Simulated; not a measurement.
Sc: the effect of functional

The system is Sc.

```
Sc
1.0
     3.30900    0.00000    0.00000
    -1.65450    2.86568    0.00000
     0.00000    0.00000    5.27330
Sc
2
Direct
  0.66667 0.33333 0.75000
  0.33333 0.66667 0.25000
```

Alike in all runs:

```yaml
Program: an electronic-structure code
Task: band structure
Potentials_or_basis: all-electron LAPW, scalar-relativistic
Basis_error_allowed: 0.001 eV/atom
k_mesh: 9 × 9 × 5
Occupations: fermi-dirac, width 0.05 eV
Spin: no spin polarisation
```

Task: One run gave: pressure -5.3 GPa. Which functional did it use?
A. PBEsol
B. r2SCAN
C. LDA

Result: C.

```tsv
functional	cutoff	pressure (GPa)
PBEsol	167 eV (chosen from the basis error)	-2.8
LDA	168 eV (chosen from the basis error)	-5.3
r2SCAN	167 eV (chosen from the basis error)	-0.1
```

Runs at the PBE level aren't shown here.

Timing: 3 timed runs behind this (inputs of 2 atoms) took 6.4 to 8.4 s of wall time each, on one thread of Arm Neoverse V2. The hosts were shared with other jobs. The program was a development build.
